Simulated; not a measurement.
## Al2Cu on a mismatched substrate

All numbers below come from an electronic-structure code, DFT PBEsol, scalar-relativistic, plane waves, PAW. (420 eV cutoff, 6×6×8 k-mesh, Gaussian smearing of 0.10 eV, no spin polarisation)

Starting point, cell and atoms relaxed:

```yaml
crystal:
  lattice:
    - [5.99235, 0.00000, 0.00000]
    - [0.00000, 5.99235, 0.00000]
    - [0.00000, 0.00000, 4.82870]
  atoms:
    - { symbol: Al, position: [0.15934, 0.34066, 0.00000] }
    - { symbol: Al, position: [0.15934, 0.65934, 0.50000] }
    - { symbol: Al, position: [0.84066, 0.34066, 0.50000] }
    - { symbol: Al, position: [0.84066, 0.65934, 0.00000] }
    - { symbol: Al, position: [0.65934, 0.84066, 0.50000] }
    - { symbol: Al, position: [0.65934, 0.15934, 0.00000] }
    - { symbol: Al, position: [0.34066, 0.84066, 0.00000] }
    - { symbol: Al, position: [0.34066, 0.15934, 0.50000] }
    - { symbol: Cu, position: [0.00000, 0.00000, 0.75000] }
    - { symbol: Cu, position: [0.00000, 0.00000, 0.25000] }
    - { symbol: Cu, position: [0.50000, 0.50000, 0.25000] }
    - { symbol: Cu, position: [0.50000, 0.50000, 0.75000] }
```

The a-b plane is strained alike in both directions, as on a substrate, while c and the atoms relax within the symmetry that the strain leaves. Stress is positive in compression; energies are free energies at the smearing used, per atom. In a metal the modulus and the response of c depend on the k mesh and the smearing, and in simple metals such as Al they can be off by tens of per cent.

| strain (%) | c (Å) | σ in plane (GPa) | ΔE (meV/atom) |
| --- | --- | --- | --- |
| -3.0 | 4.9806 | 6.03 | 19.65 |
| -2.0 | 4.8976 | 4.85 | 9.58 |
| -1.0 | 4.8479 | 2.78 | 2.65 |
| +0.0 | 4.8287 | 0.18 | 0.00 |
| +1.0 | 4.7971 | -2.00 | 1.51 |
| +2.0 | 4.7729 | -4.12 | 7.10 |
| +3.0 | 4.7475 | -6.03 | 16.37 |

Get the biaxial modulus twice, from the stresses and from the energies of the innermost pair.

From stress: M = −Δσ/Δε = (2.78 − (-2.00)) / 0.020 = 239 GPa. Two in-plane directions each store σε/2, so the energy density is Mε²: M = (mean ΔE)/(V ε²) = 2.08 meV / (14.449 Å³ × 0.010²) × 0.16022 GPa Å³/meV = 231 GPa. The two differ by 3 %: energies of a few meV carry noise.

How well does Mε², with M from the stresses, predict the outermost points?

19.4 meV predicted against 19.6 computed at -3.0 %; 19.4 meV predicted against 16.4 computed at +3.0 %. The departures hold terms beyond second order and the noise of the energies.

How does c respond, and up to what thickness can a film with 1 % or 2 % misfit stay coherent on a thick substrate?

c answers with ε_c = −0.53 ε. In an isotropic solid that ratio is 2ν/(1 − ν), so ν = r/(2 + r) = 0.21. A film of thickness h stores Mε²h per area, 23.9 mJ/m² per nm at 1 %. The Matthews–Blakeslee balance for pure edge misfit dislocations, h = b/(8πf(1 + ν)) × (ln(h/b) + 1), with b taken as the in-plane vector a = 5.99 Å, solved by iteration, gives 6.8 nm at f = 1 % and 2.3 nm at 2 %. This is an isotropic estimate in which the moduli cancel; the real Burgers vector, glide system, anisotropy and slow kinetics can shift it by a factor of a few, mostly upward.

Wall times with 12 atoms in the input, where recorded: PBEsol single point, 14 s; PBEsol cell relaxation (6 runs), 62 to 88 s each. They ran on one thread of Intel Xeon 6975P-C (Granite Rapids). Launch command: `dft run input.yaml --threads 1 --pin off --max-ram 2560MiB --backend cpu --events-out ev --progress --plain --runs-dir out`. The times give a sense of scale, and aren't a controlled comparison. The hosts were shared, and the program was a development build.
